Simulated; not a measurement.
SiC (Moissanite 3C):

```
Si C
1.0
     0.00000    2.17900    2.17900
     2.17900    0.00000    2.17900
     2.17900    2.17900    0.00000
Si C
1 1
Direct
  0.00000 0.00000 0.00000
  0.75000 0.75000 0.75000
```

Base run:

```yaml
Program: an electronic-structure code
Functional: PBE
Potentials_or_basis: all-electron LAPW, scalar-relativistic
Cutoff: 349 eV
Density_cutoff: 1395 eV
Basis_error_allowed: 0.001 eV/atom
k_mesh: 10 × 10 × 10
Occupations: fermi-dirac, width 0.05 eV
Spin: no spin polarisation
```

Its results: band gap on the k mesh 1.36 eV, indirect (least direct gap 4.55 eV); pressure 3.3 GPa.

Problem. The run is repeated on the same cell with these changes: functional from PBE to LDA. What comes out?

Solution. Band gap on the k mesh 1.32 eV, indirect (least direct gap 4.51 eV); pressure -4.4 GPa.

LDA binds more tightly than PBE, so the same cell stands under less pressure.

Not every run made on this cell is shown here.

Wall times with 2 atoms in the input: LDA band structure, 7.8 s on one thread of Intel Xeon Platinum 8375C (Ice Lake); PBE single point, 11 s on one thread of AMD EPYC 7R43 (Zen 3). Each time covers all that its run computed. The hosts were shared with other jobs. The program was a development build.
